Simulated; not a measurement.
The system is MgSe.

```xyz
2
Lattice="0.0000 2.7255 2.7255 2.7255 0.0000 2.7255 2.7255 2.7255 0.0000" Properties=species:S:1:pos:R:3 pbc="T T T"
Se    2.7255    2.7255    2.7255
Mg    0.0000    0.0000    0.0000
```

```yaml
Program: an electronic-structure code
Task: relaxation of cell and atoms
Functional: RPBE
Potentials_or_basis: built-in PAW
Cutoff: "420 eV (not typed: the program's choice for these potentials)"
k_mesh: 8 × 8 × 8
Occupations: fermi-dirac, width 0.05 eV
Spin: no spin polarisation
```

At the start: volume 20.25 Å³/atom.

Problem. Where does the relaxation end?

Solution. It ends after 5 steps and the volume is 21.52 Å³/atom (+6.3 %); space group Fm-3m (No. 225, to 0.05 Å).

The path:
| step | energy change (eV) | largest force (eV/Å) | volume (Å³) |
| --- | --- | --- | --- |
| 1 | 0.0000 | 0.0000 | 40.49 |
| 2 | -0.0285 | 0.0000 | 43.57 |
| 3 | -0.0296 | 0.0000 | 43.09 |
| 4 | -0.0296 | 0.0000 | 43.04 |
| 5 | -0.0297 | 0.0000 | 43.04 |

Final structure:
```
Se Mg
1.0
     0.00000    2.78158    2.78158
     2.78158    0.00000    2.78158
     2.78158    2.78158    0.00000
Se Mg
1 1
Direct
  0.50000 0.50000 0.50000
  0.00000 0.00000 0.00000
```

Caveat: the plane-wave basis is chosen anew once the cell has moved, so the energies of steps on either side of that aren't comparable; the PAW data sets come from PBE, with cores solved anew for the run's functional, which leaves a small shift of forces and pressure.

The RPBE cell relaxation behind this (2 atoms in its input) took 4.2 s of wall time on 2 threads of Arm Neoverse V1, with a peak memory of 0.24 GiB. The command was `dft run input.yaml --threads 2 --pin off --max-ram 5632MiB --backend cpu --events-out ev --progress --plain --runs-dir out`. The host was shared, and the program was a development build.
